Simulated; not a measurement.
The system is HgSe.

```
CELL_PARAMETERS angstrom
0.00000 2.90461 2.90461
2.90461 0.00000 2.90461
2.90461 2.90461 0.00000
ATOMIC_POSITIONS crystal
Hg 0.00000 0.00000 0.00000
Se 0.50000 0.50000 0.50000
```

Measurements of this composition are mostly on another form, of space group No. 216.

Program: an electronic-structure code. Alike in all runs: potentials or basis built-in PAW; cell as given.

Task: Order these runs on this cell by their pressure, lowest first.
A. level PBE; spin off; k mesh 8 × 8 × 8; cutoff (eV) 420; smearing gaussian 0.025 eV
B. level r2SCAN; spin SOC, no magnetisation; k mesh 6 × 6 × 6; cutoff (eV) 500; smearing fermi-dirac 0.05 eV; points for each segment of the path 14
C. level BLYP; spin off; k mesh 8 × 8 × 8; cutoff (eV) 420; smearing fermi-dirac 0.05 eV; points for each segment of the path 14

Result: B (-2.7 GPa), A (-0.4 GPa), C (4.4 GPa).

Caveats: the PAW data sets come from PBE, with cores solved anew for the run's functional, which leaves a small shift of forces and pressure (some runs).

Wall times with 2 atoms in the input: PBE single point, 1.1 s; BLYP band structure, 3.2 s; r2SCAN band structure with spin-orbit coupling, 64 s. They ran on 2 threads of Arm Neoverse V1. The times give a sense of scale, and aren't a controlled comparison. The hosts were shared, so the times are rough. The program was a development build.
